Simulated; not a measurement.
Space group P4/nmm:1 (No. 129). a = 4.113 Å, b = 4.113 Å, c = 7.248 Å, α = 90.00°, β = 90.00°, γ = 90.00°
```json
{"atom": "Pb", "site": "2c", "symmetry": "4mm", "x": "0.0000", "y": "0.5000", "z": "0.2080"}
{"atom": "Cl", "site": "2c", "symmetry": "4mm", "x": "0.0000", "y": "0.5000", "z": "0.6458"}
{"atom": "F", "site": "2a", "symmetry": "-4m2", "x": "0.0000", "y": "0.0000", "z": "0.0000"}
```

Equation of state of this PbClF structure (not necessarily the ground state), with shape and atoms relaxed at each volume where symmetry leaves them free. Method: DFT PBE+D3(BJ), scalar-relativistic, plane waves, PAW.

Cutoff 420 eV; k points 6×6×4 on the computed 6-atom cell (Γ-centred); Gaussian smearing, width 0.02 eV; no spin polarisation.

| V (Å³/atom) | E − E(largest V) (meV/atom) | P (GPa) | gap on mesh (eV) |
| --- | --- | --- | --- |
| 17.980 | 39.73 | 9.59 | 3.52 |
| 18.593 | 9.07 | 6.52 | 3.58 |
| 19.206 | -10.81 | 3.95 | 3.59 |
| 19.819 | -21.69 | 1.80 | 3.56 |
| 20.432 | -25.06 | 0.01 | 3.52 |
| 21.045 | -22.20 | -1.48 | 3.48 |
| 21.658 | -14.54 | -2.54 | 3.40 |
| 22.476 | 0.00 | -3.08 | 3.35 |

Question: Fit a third-order Birch–Murnaghan equation to E(V).

Answer: V0 = 20.45 Å³/atom, B0 = 50 GPa, B0' = 6.6.

Spin-orbit coupling is left out, which matters for the bands of heavy elements. An atom lies near a switch of its D3 coefficient C6 between reference coordination numbers, so the dispersion energy changes steeply there and can make or shift the minimum.

Cost: 8 runs of about 6.6 core-minutes in all, on Arm Neoverse V1 (shared hosts).